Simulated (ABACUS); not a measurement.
Pd, 1 atom in the cell. Symmetry: Fm-3m, No. 225, cubic system. The conventional cell has a = 3.893 Å, b = 3.893 Å, c = 3.893 Å, α = 90.00°, β = 90.00°, γ = 90.00°. Pd (site symmetry m-3m) has 12 Pd at 2.75 Å as nearest neighbours. 

```yaml
Program: ABACUS 3.10.1
Task: single point
Functional: PBE
Potentials_or_basis: PseudoDojo NC SR 0.4.1 PBE standard
Cutoff: 1116 eV
Density_cutoff: 4463 eV
Basis: plane waves
k_mesh: 12 × 12 × 12
Occupations: fermi-dirac, width 0.05 eV
Spin: no spin polarisation
Radial_cutoff_of_the_potentials_pseudo_rcut: 10 bohr
SCF_threshold_on_the_density: 1e-08
Max_SCF_steps: 100
Eigensolver: dav
Mixing: broyden
Mixing_share: 0.7
Symmetry_key: 1
Bands: 13
```

Potentials or basis: PseudoDojo NC SR 0.4.1 PBE standard, plane waves.

Run with:

```bash
$ OMP_NUM_THREADS=1 mpirun -np 4 abacus > log
```

Hardware: 4 MPI ranks on Intel(R) Xeon(R) 6975P-C (Granite Rapids) (shared host).

Q: How long does it take, and how much memory?

A: It took 3.9 s on 4 MPI ranks on Intel(R) Xeon(R) 6975P-C (Granite Rapids) (shared host), peak memory 0.24 GiB a rank. Counts: scf iterations 8, k points 72, bands 13, ranks 4.
